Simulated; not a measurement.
# SnS at fixed geometry

One self-consistent run on SnS (a crystal from a database, its volume scaled a little), nothing relaxed, to see its forces and stress, its levels, and how its atoms share the electrons.

All numbers below are computed with an electronic-structure code (DFT, PBE, no spin polarisation, plane waves, PAW).

**Experimental background.**

From “Linear dichroism of the optical properties of SnS and SnSe van der Waals crystals”, 2024, arxiv:2409.17412, for a bulk crystal of SnS at 20 K: band gap 1.16 eV (indirect).

The results are compared with them further down.

## (1) Geometry

It takes space group Pnma (No. 62, orthorhombic). Conventional cell: a = 11.300 Å, b = 4.023 Å, c = 4.373 Å, α = 90.00°, β = 90.00°, γ = 90.00°. S (site symmetry m) has 3 Sn at 2.65 to 2.69 Å as nearest neighbours. Sn (site symmetry m) has 3 S at 2.65 to 2.69 Å as nearest neighbours.

Symmetry-reduced, conventional setting; the input below types the cell that was run:

```cif
data_structure
_symmetry_space_group_name_H-M 'Pnma'
_symmetry_Int_Tables_number 62
_cell_length_a 11.3003
_cell_length_b 4.0227
_cell_length_c 4.3728
_cell_angle_alpha 90.000
_cell_angle_beta 90.000
_cell_angle_gamma 90.000
_cell_volume 198.78
loop_
_atom_site_label
_atom_site_type_symbol
_atom_site_symmetry_multiplicity
_atom_site_Wyckoff_symbol
_atom_site_fract_x
_atom_site_fract_y
_atom_site_fract_z
_atom_site_occupancy
S1 S 4 c 0.85080 0.25000 0.47930 1
Sn1 Sn 4 c 0.11940 0.25000 0.11980 1
```

It is a restart: the density comes from an earlier run on this cell.

## (2) The run

input.yaml reads:

```yaml
crystal:
  lattice:
    - [11.300288, 0.0, 0.0]
    - [0.0, 4.022701, 0.0]
    - [0.0, 0.0, 4.372808]
  atoms:
    - { symbol: S, position: [0.8508, 0.25, 0.4793] }
    - { symbol: S, position: [0.6492, 0.75, 0.9793] }
    - { symbol: S, position: [0.3508, 0.25, 0.0207] }
    - { symbol: S, position: [0.1492, 0.75, 0.5207] }
    - { symbol: Sn, position: [0.1194, 0.25, 0.1198] }
    - { symbol: Sn, position: [0.3806, 0.75, 0.6198] }
    - { symbol: Sn, position: [0.6194, 0.25, 0.3802] }
    - { symbol: Sn, position: [0.8806, 0.75, 0.8802] }
  symmetry: { tolerance: 0.0003 }
kpoints:
  mp_grid: { grid: [3, 6, 6], shift: [0, 0, 0] }
  band_path:
    path:
      - [0.0, 0.0, 0.0]
      - [0.5, 0.0, 0.0]
      - [0.5, 0.5, 0.0]
      - [0.0, 0.5, 0.0]
      - [0.0, 0.0, 0.0]
      - [0.0, 0.0, 0.5]
      - [0.5, 0.0, 0.5]
      - [0.5, 0.5, 0.5]
      - [0.0, 0.5, 0.5]
      - [0.0, 0.0, 0.5]
      - [0.5, 0.0, 0.0]
    npoints: 6
magnetization:
  spin_polarized: false
scf:
  occupations: { method: fermi_dirac }
  lower_state_search: "off"
  max_iter: 200
hamiltonian:
  pseudopotentials: { kind: paw }
  xc: pbe
basis:
  ecutwfc: 420
  fft_grid_basis: typed
output:
  forces: true
  stress: true
  eigenvalues: true
  bader: true
  populations: true
  elf: true
  write_potential: true
  volumetric_format: npy
  dos:
    e_range: [-12, 8]
    de: 0.05
    projected: { site_lists: { S: [S], Sn: [Sn] } }
checkpoint:
  read: saved_state
```

Log:

```text
Warning: checkpoint.read: basis.xc_grid differs: saved 1, current 2 (points along each axis for each point of the dense box; where the key is left out runs that use forces, runs that use the stress, dielectric runs by a finite field, finite-displacement phonons, runs of phonons.displacement_patterns under a GGA or a meta-GGA, phonons by method: dfpt, dielectric runs by the response, runs on support functions, runs on PAW files under a meta-GGA or a hybrid on one, runs at kind: all_electron or under a hybrid on a GGA, runs under a text's formulas of a gradient, and runs on PAW files that evaluate rPW86 or Becke's exchange or LYP's correlation can take a finer level, which can go by the root key accuracy; a number is taken as typed: the saved number, typed, holds this deck to the state's level, where the deck is accepted there); the SCF iterates at this deck's level from the saved density; a trajectory continued from that state goes on on another energy surface; basis.xc_grid: 1, typed and accepted, keeps it on the saved one
Warning: RAYON_NUM_THREADS=1 ignored (pool sized by the plan → 1); use --threads N
Engine: dft, x86_64-unknown-linux-gnu
Pseudopotentials: kind: paw
Pseudopotential: S, paw, valence charge 6, recommended cutoff 420 eV (normal), S.paw
Pseudopotential: Sn, paw, valence charge 14, recommended cutoff 420 eV (normal), Sn.paw
Functional definition: PBE
  parameter kappa = 0.804
  parameter beta = 0.06672455060314922
  exchange = pbe_x(kappa = kappa, mu = beta*pi^2/3)
  correlation = pbe_c(beta = beta)
Crystal: 8 atoms, lattice volume = 198.778 Å³
Basis set: ecut = 420 eV, 3871 PW (Γ), exchange–correlation on 160×54×60 points (8 copies of the dense FFT grid, shifted against one another)
Bands: 48, of which v1, the nominal top of the filled ones, is band 40 counted from 1 (39 counted from 0)
Symmetry: 8 space group operations
Space group: Pnma (ITA 62), of the structure as read, at distance tolerance 1.8e-3 Å
k-points: 32 of 108
Non-local potential: S, projectors of the file, l = 0: 2, l = 1: 2, l = 2: 2
Non-local potential: Sn, projectors of the file, l = 0: 2, l = 1: 2, l = 2: 2, l = 3: 2
PAW form: soft (Blöchl's): semilocal exchange-correlation on the pseudo side does not see the compensation charge
PAW one-centre angular grid: S, 110 points (default); XC on 64 Gauss nodes
PAW one-centre angular grid: Sn, 590 points (default); XC on 64 Gauss nodes
Initial density: read from a saved state, or passed on in memory by an earlier SCF of this step, an earlier step, the calling program or the single point that the run made first
Initial wavefunctions: pseudopotential atomic-orbital guess
Functional: x = pbe(κ = 0.804, μ = 0.2195149727645171), c = pbe(β = 0.06672455060314922)
iter 1 solved again at ethr=1.83e-6 eV; its pass at ethr=3.10e-3 eV (dr2=1.46e-3 eV) is discarded
SCF iter   1: F=—  HF=-27708.730010 eV  |F-HF|=—  |Δ(HF+E_count)|=         —  Δρ=5.35e-4  dr2=8.23e-4  ethr=1.83e-6  ⟨swp⟩=2.7  Hψ=9488  notcnv=0
preconditioner: auto → Resta (q_TF=auto, 2.344 Å⁻¹)  ε∞=3.1  [insulator: Δε(μ)=0.890 eV  Ē_g=16.171 eV  σ=0.100 eV  W_gap=0.97  n_scr=48 (ndim 8)  ℏωp=23.6 eV  f_vac=0.000  D(μ)=0.02/eV (n_scr^D=0)  ε∞_Penn≈3.1]
SCF iter   2: F=—  HF=-27708.729977 eV  |F-HF|=—  |Δ(HF+E_count)|=   3.31e-5  Δρ=2.34e-4  dr2=1.26e-4  ethr=1.03e-6  ⟨swp⟩=2.0  Hψ=1951  notcnv=0
SCF iter   3: F=—  HF=-27708.730029 eV  |F-HF|=—  |Δ(HF+E_count)|=   5.16e-5  Δρ=8.08e-5  dr2=1.50e-5  ethr=1.58e-7  ⟨swp⟩=2.6  Hψ=2602  notcnv=0
SCF iter   4: F=—  HF=-27708.730089 eV  |F-HF|=—  |Δ(HF+E_count)|=   6.02e-5  Δρ=1.76e-5  dr2=6.98e-7  ethr=1.87e-8  ⟨swp⟩=2.0  Hψ=2176  notcnv=0
SCF iter   5: F=-27708.730090 eV  HF=-27708.730090 eV  |F-HF|=1.33e-8  |Δ(HF+E_count)|=   5.56e-7  Δρ=5.24e-6  dr2=6.09e-8  ethr=1.25e-10  ⟨swp⟩=11.7  Hψ=12201  notcnv=0
SCF 1 converged in 5 iterations: F = -27708.730090 eV  dr2 = 6.09e-8
NSCF: frozen V_eff on 61 k-points
SCF converged after 5 iterations
Free energy (F): -27708.730090 eV
Harris-Foulkes:  -27708.730090 eV  (|F-HF|=1.33e-8)
Internal energy: -27708.728658 eV  (E = F + TS)
E sigma→0 (E₀):  -27708.729374 eV
Entropy (-TS):   -0.001431 eV (-0.179 meV/atom)
Fermi energy:    8.299115 eV
--- Per-component energies (eV) ---
  E_band       = -430.256012
  E_kinetic    = 1166.146356
  E_local      = -4380.981030  (includes V_loc(G=0)·N_el)
  E_nonlocal   = -16.485596
  E_hartree    = 2479.536983
  E_xc         = -1920.161397
  E_vxc        = -734.405447  (∫ρ·V_xc dr)
  E_paw        = -18935.942198  (= ΣΔE_a)
  E_vpaw       = -1423.603893  (= ΣTr[D̂ρ^β])
  E_aug_tail   = 0.000005  (compensation charges beyond the density's cutoff)
  E_ewald      = -6100.841781
  E_smearing   = -0.001431  (= −TS)
  E_closure    = 0.000000  (closes the sum)
  Σ components = -27708.730090   (vs F -27708.730090, Δ=0.00e0)
--- Forces (eV/Å), atoms counted from 1 ---
  atom   1  S      0.01821561    -0.00000000     0.01724581
  atom   2  S     -0.01821561    -0.00000000     0.01724581
  atom   3  S      0.01821561     0.00000000    -0.01724581
  atom   4  S     -0.01821561     0.00000000    -0.01724581
  atom   5  Sn     0.03410330    -0.00000000     0.03071454
  atom   6  Sn    -0.03410330    -0.00000000     0.03071454
  atom   7  Sn     0.03410330     0.00000000    -0.03071454
  atom   8  Sn    -0.03410330     0.00000000    -0.03071454
  max |Σ_I F_I| component: 6.94e-18 eV/Å
--- Stress (GPa, compression-positive) ---
        0.841216       0.000000      -0.000000
        0.000000       0.638469      -0.000000
       -0.000000      -0.000000       0.616173
  P = ⅓ Tr σ = 0.6986 GPa (6.986 kbar)
--- Band table (eV; the first three rows and the last of 32) ---
  k-point 0: bands = ["-13.3780", "-13.3646", "-13.3603", "-13.3547", "-13.3501", "-13.3455", "-13.3446", "-13.3403", "-13.3357", "-13.3353", "-13.3334", "-13.3234", "-13.3196", "-13.3141", "-13.2949", "-13.2945", "-13.2841", "-13.2827", "-13.2783", "-13.2676", "-5.7460", "-5.4388", "-4.5499", "-4.0927", "0.7394", "1.8070", "2.4303", "3.2315", "3.2698", "4.4099", "4.5022", "4.5826", "4.8281", "4.8831", "5.5782", "5.8591", "6.0694", "6.7194", "7.1315", "7.3702", "8.8775", "10.8867", "10.9018", "10.9155", "11.2390", "11.5793", "12.0432", "12.7416"]
  k-point 1: bands = ["-13.3763", "-13.3634", "-13.3607", "-13.3544", "-13.3515", "-13.3478", "-13.3450", "-13.3409", "-13.3329", "-13.3327", "-13.3315", "-13.3238", "-13.3186", "-13.3141", "-13.2958", "-13.2927", "-13.2850", "-13.2842", "-13.2775", "-13.2683", "-5.6229", "-5.3251", "-4.5415", "-4.1312", "0.3787", "1.5644", "1.9539", "2.6585", "3.1576", "4.6024", "4.6609", "5.0239", "5.0912", "5.4718", "5.6570", "6.1001", "6.2067", "6.8207", "7.2102", "7.3707", "9.0474", "9.9804", "10.9400", "10.9583", "10.9719", "11.1405", "12.1093", "12.2920"]
  k-point 2: bands = ["-13.3718", "-13.3625", "-13.3606", "-13.3548", "-13.3540", "-13.3520", "-13.3457", "-13.3430", "-13.3306", "-13.3256", "-13.3252", "-13.3242", "-13.3178", "-13.3144", "-13.2952", "-13.2903", "-13.2882", "-13.2862", "-13.2755", "-13.2702", "-5.2911", "-5.0171", "-4.6050", "-4.2931", "-0.0683", "0.8273", "1.2330", "1.9315", "3.4871", "4.8477", "5.0841", "5.3942", "5.7611", "5.7917", "5.9009", "6.0809", "6.5308", "7.3341", "7.3483", "7.7629", "9.0716", "9.7096", "9.7667", "10.1556", "10.4078", "10.9008", "10.9187", "11.5624"]
  k-point 31: bands = ["-13.3768", "-13.3768", "-13.3728", "-13.3728", "-13.3427", "-13.3427", "-13.3381", "-13.3381", "-13.3271", "-13.3271", "-13.3241", "-13.3241", "-13.3061", "-13.3061", "-13.3008", "-13.3008", "-13.2767", "-13.2767", "-13.2728", "-13.2728", "-4.2998", "-4.2998", "-4.2954", "-4.2954", "1.1941", "1.1941", "1.2517", "1.2517", "3.1598", "3.1598", "3.5744", "3.5744", "4.0180", "4.0180", "4.3795", "4.3795", "6.0149", "6.0149", "6.4506", "6.4506", "10.5371", "10.5371", "10.6693", "10.6693", "12.3500", "12.3500", "12.4075", "12.4075"]
--- Löwdin populations: 8 sites ---
  site symbol       q [e]
     0      S      6.3769
     1      S      6.3769
     2      S      6.3769
     3      S      6.3769
     4     Sn     13.5527
     5     Sn     13.5527
     6     Sn     13.5527
     7     Sn     13.5527
  spilling = 0.003520 (of n_electrons = 80.000000)
--- Bader charges: 8 sites ---
  site symbol  charge [e]  shift [e]
     0      S     -0.9653     0.0008
     1      S     -0.9653     0.0008
     2      S     -0.9653     0.0008
     3      S     -0.9653     0.0008
     4     Sn      0.9653     0.0008
     5     Sn      0.9653     0.0008
     6     Sn      0.9653     0.0008
     7     Sn      0.9653     0.0008
  estimated error of the sums over rays = 2.8e-4 e
```

Run time: 66 s. Hardware: 1 thread of an x86-64 CPU, shared host; peak memory 0.68 GiB.

## (3) How far from equilibrium

The largest force is 0.046 eV/Å.

Diagonalising the stress gives 0.62, 0.64, 0.84 GPa, so P = 0.70 GPa (positive in compression).

## (4) The band path (bands.tsv)

bands.tsv at the labelled points (eV, zero at the valence-band top on the mesh):

| point | band 38 | band 39 | band 40 | band 41 | band 42 | band 43 |
| --- | --- | --- | --- | --- | --- | --- |
| Γ | -1.07 | -0.66 | -0.42 | 1.09 | 3.10 | 3.11 |
| X | -1.93 | -0.50 | -0.50 | 2.75 | 2.75 | 2.85 |
| S | -0.96 | -0.96 | -0.96 | 1.74 | 1.74 | 1.74 |
| Y | -0.89 | -0.82 | -0.82 | 1.41 | 1.41 | 1.71 |
| Γ | -1.07 | -0.66 | -0.42 | 1.09 | 3.10 | 3.11 |
| Z | -0.83 | -0.02 | -0.02 | 1.61 | 1.61 | 2.04 |
| U | -0.63 | 0.00 | 0.00 | 1.58 | 1.58 | 2.03 |
| R | -1.50 | -1.50 | -1.50 | 2.76 | 2.76 | 2.76 |
| T | -2.22 | -1.31 | -1.31 | 2.89 | 2.89 | 3.07 |
| Z | -0.83 | -0.02 | -0.02 | 1.61 | 1.61 | 2.04 |
| X | -1.93 | -0.50 | -0.50 | 2.75 | 2.75 | 2.85 |

The same bands between the corners:

```
distance (1/Å)  band 40  band 41
          0.00    -0.42     1.09
          0.09    -0.43     1.42
          0.19    -0.45     2.10
          0.28    -0.50     2.75
          0.54    -0.45     2.55
          0.80    -0.44     1.45
          1.06    -0.96     1.74
          1.15    -0.90     1.60
          1.24    -0.84     1.47
          1.34    -0.82     1.41
          1.60    -0.10     0.89
          1.86    -0.52     1.32
          2.12    -0.42     1.09
          2.36    -0.42     1.26
          2.60    -0.03     1.28
          2.84    -0.02     1.61
          2.93    -0.01     1.58
          3.02     0.00     1.57
          3.11     0.00     1.58
          3.37    -0.78     2.42
          3.63    -1.35     2.56
          3.90    -1.50     2.76
          3.99    -1.34     2.75
          4.08    -1.30     2.83
          4.17    -1.31     2.89
          4.43    -1.05     2.08
          4.69    -0.51     1.57
          4.95    -0.02     1.61
          5.21    -0.07     1.32
          5.47    -0.51     2.05
          5.72    -0.50     2.75
```

## (5) Total and projected density of states

Counts of states in windows (eV from the Fermi level; tetrahedra), total and projected:

| from | to | total | S p | Sn s | Sn p |
| --- | --- | --- | --- | --- | --- |
| -9.0 | -8.0 | 0.42 | 0.12 | 0.26 | 0.03 |
| -8.0 | -7.0 | 4.22 | 1.24 | 2.56 | 0.22 |
| -7.0 | -6.0 | 2.88 | 0.91 | 1.52 | 0.17 |
| -6.0 | -5.0 | 0.78 | 0.29 | 0.24 | 0.15 |
| -5.0 | -4.0 | 4.34 | 2.64 | 0.16 | 1.45 |
| -4.0 | -3.0 | 6.47 | 4.50 | 0.20 | 1.62 |
| -3.0 | -2.0 | 6.08 | 4.69 | 0.30 | 0.96 |
| -2.0 | -1.0 | 5.47 | 3.13 | 1.07 | 1.10 |
| -1.0 | 0.0 | 1.34 | 0.79 | 0.36 | 0.16 |
| 0.0 | 1.0 | 0.35 | 0.05 | 0.03 | 0.22 |
| 1.0 | 2.0 | 4.62 | 0.82 | 0.30 | 2.90 |

On the mesh the valence top lies at -0.51 eV and the conduction bottom at 0.38 eV on this scale. The bands computed are complete only to about 2.4 eV above the Fermi level.

## (6) Atomic charges

Gathered by element (positive charge: electrons given up): Löwdin charges also hold the electrons that the projection spills.

| element | atoms | Bader charge (e) | Bader volume (Å³) | Löwdin charge (e) |
| --- | --- | --- | --- | --- |
| S | 4 | -0.97 | 26.5 | -0.38 |
| Sn | 4 | +0.97 | 23.2 | +0.45 |

Löwdin charges rest on a small set of atomic orbitals that misses 0.4 % of the electrons, so they need not add up to the cell's charge and can differ from Bader's even in sign.

## (7) Fields in real space

Maps in the plane spanned by a and c at height 0.750 along b (axes of the input's cell), one cell: a runs left to right (26 points from zero), c bottom to top (13 points), 90° apart. Inside the augmentation spheres the fields are the smooth ones.

Valence density. Ten steps from '0' (0.03 e/Å³) to '9' (16.30 e/Å³), finer at the low end (step k begins (100^(k/10) - 1)/99 of the way up):
```
10000000011000134243248973
10001000122210124442248973
10122211246420013321136752
01234321378631001110013431
01344432489731000000001110
01340432378631000000000000
01343432245421000000000000
01244321122210000000000000
00123210001100001100000000
00011100000000012211000000
00000000000000023432101110
00000000000000134443113431
10000000000000134043236752
```

ELF. Ten even steps from '0' (0.00) to '9' (0.90):
```
51001000112211797189430004
41145411123321599898330004
31689842232332289996231024
13999973300143137763123333
16995994300045101210012221
17950795310146100000001110
17960795332455100000000000
05888984234563001110000000
02689862134540013441000000
00256630001100147874101332
10022200000000379997323456
40000000000001697488424446
61000000011001794079532135
```

Atoms within 0.2 Å of the plane, in fractions of a and c: S at (0.65, 0.98), S at (0.15, 0.52), Sn at (0.38, 0.62), Sn at (0.88, 0.88).

Along short contacts, where the density is least:

| contact | length (Å) | minimum at (fraction) | density (e/Å³) | ELF |
| --- | --- | --- | --- | --- |
| S1–Sn7 | 2.651 | 0.53 | 0.369 | 0.40 |

```
fraction  S1–Sn7
     0.2    1.16
     0.3    0.95
     0.4   0.552
     0.5   0.377
     0.6   0.456
     0.7    1.26
     0.8    4.61
```

(Smooth valence density in e/Å³ at fractions of each contact.)

## (8) What came out

| quantity | value |
| --- | --- |
| largest force | 0.046 eV/Å on Sn |
| pressure | 0.7 GPa |
| formation energy (elements from separate runs) | -0.46 eV/atom |
| gap (mesh and path) | 0.86 eV, indirect |
| least direct gap | 1.00 eV |
| Bader charges | S -0.97, Sn +0.97 e |

**Reading.** There is a gap of 0.86 eV, with the least direct gap at 1.00 eV; within 0.7 eV of the edges the states project mainly on S p (58 %), Sn s (25 %) and Sn p (14 %) below and Sn p (64 %) and S p (13 %) above. Gaps from semilocal functionals tend to lie below the measured ones. Forces are small, so the positions are close to relaxed. Against the elements' reference phases (alpha-S8 (Fddd), alpha-Sn (diamond); separate runs with the same functional) the formation energy is -0.46 eV per atom, so it holds against falling apart into elements. At 0.7 GPa the cell is compressed and would expand.

A measured gap of SnS is 1.16 eV (indirect; 20 K; “Linear dichroism of the optical properties of SnS and SnSe van der Waals crystals”, 2024, arxiv:2409.17412); the calculated 0.86 eV misses it by -26.2 %. 2 values of this kind are on record (1.09 to 1.16 eV); this one was drawn at random. The calculation is for zero temperature, without spin-orbit coupling, at a pressure of 0.7 GPa, and reads a Kohn-Sham gap on the points sampled.
